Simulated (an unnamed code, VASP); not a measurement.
## Two plane-wave programs on H7NF4

```
CELL_PARAMETERS angstrom
3.80034 2.19413 3.96120
-3.80034 2.19413 3.96120
0.00000 -4.38825 3.96120
ATOMIC_POSITIONS crystal
H 0.58381 0.58381 0.58381
H 0.08381 0.08381 0.08381
H 0.48310 0.59137 0.33614
H 0.33614 0.48310 0.59137
H 0.59137 0.33614 0.48310
H 0.98310 0.83614 0.09137
H 0.09137 0.98310 0.83614
H 0.83614 0.09137 0.98310
H 0.75620 0.93526 0.56522
H 0.56522 0.75620 0.93526
H 0.06522 0.43526 0.25620
H 0.43526 0.25620 0.06522
H 0.25620 0.06522 0.43526
H 0.93526 0.56522 0.75620
N 0.49769 0.49769 0.49769
N 0.99769 0.99769 0.99769
F 0.76946 0.06919 0.44134
F 0.44134 0.76946 0.06919
F 0.06919 0.44134 0.76946
F 0.26946 0.94134 0.56919
F 0.56919 0.26946 0.94134
F 0.94134 0.56919 0.26946
F 0.74172 0.74172 0.74172
F 0.24172 0.24172 0.24172
```

Alike in both runs: task electric field gradients; functional r2SCAN; k mesh 4 × 4 × 4; occupations fermi-dirac, width 0.02 eV; no spin polarisation.

```csv
,VASP,unnamed code
version,VASP 6.6.1,unnamed code
potentials or method,"VASP PAW PBE potentials, release 64 (H, N, F)","plane-wave PAW, scalar-relativistic"
plane-wave cutoff (eV),520,500
valence electrons in the cell,80,80
```

|  | VASP | unnamed code | unnamed code less VASP |
| --- | --- | --- | --- |
| gap on the k mesh at the Fermi level (eV) | 8.27 | 8.29 | +0.020 |
| pressure (GPa) | -0.1 | 0.1 | +0.18 |
| largest component of the traceless stress (GPa) | 0.15 | 0.08 | -0.071 |
| rms of the force components (eV/Å) | 0.007 | 0.077 | +0.0703 |
| Vzz of the field gradient on the site that differs most (V/Å²) | 182.1 | 184.6 | +2.49 |

Atom by atom the forces differ by 0.079 eV/Å (rms over components). With one functional, cell and mesh, what is left measures potentials, basis and numerics.

Caveats: the PAW data sets were made with another functional, which shifts forces and pressure a little (VASP). r2SCAN opens gaps a little over a GGA but as a rule still falls short of measured ones. A k mesh can miss the band edges.

Cost of the runs:

- unnamed code: 13 s of wall time on 1 thread of an AMD EPYC 9R45 (Zen 5), started by `dft run input.yaml --threads 1 --pin off --max-ram 2560MiB --backend cpu --events-out ev --progress --plain --runs-dir out`.

Each time is that of a single run on a shared host, so it is rough. A time includes anything else that the run computed. The unnamed code was a development build. These times show the scale of the cost.
